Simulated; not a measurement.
Crystal: SiTe2.

```
Te Si
1.0
     3.80047    0.00000    0.00000
    -1.90024    3.29130    0.00000
     0.00000    0.00000    7.07909
Te Si
2 1
Direct
  0.66667 0.33333 0.22659
  0.33333 0.66667 0.77341
  0.00000 0.00000 0.00000
```

The cell comes from a database or a generator and needn't be the stable form of this composition.

Program: an electronic-structure code. Alike in all runs: cell as given. Hardware: 2 threads of Arm Neoverse V1, with other jobs on the host.

Order these runs on this cell by their wall time, lowest first.
A. task atomic charges; level PBE0+D4; potentials or basis built-in PAW; spin off; k mesh 4 × 4 × 2; cutoff (eV) 420; smearing fermi-dirac 0.1 eV; driver chain; mesh quality coarse
B. task density of states; level BLYP+D3(BJ); potentials or basis NC; spin SOC, no magnetisation; k mesh 8 × 8 × 4; cutoff (eV) 1088; smearing fermi-dirac 0.05 eV; driver chain; other keys scf.mixing.algorithm = broyden; scf.mixing.beta = 0.7; …; mesh quality not flagged
C. task density of states; level RPBE+D3(BJ); potentials or basis built-in PAW; spin off; k mesh 8 × 8 × 4; cutoff (eV) 420; smearing methfessel-paxton 0.15 eV; mesh quality not flagged

C (4.7 s), A (51 s), B (450 s).

Caveats: some runs use coarse meshes.

Runs at the PBE level aren't shown here.
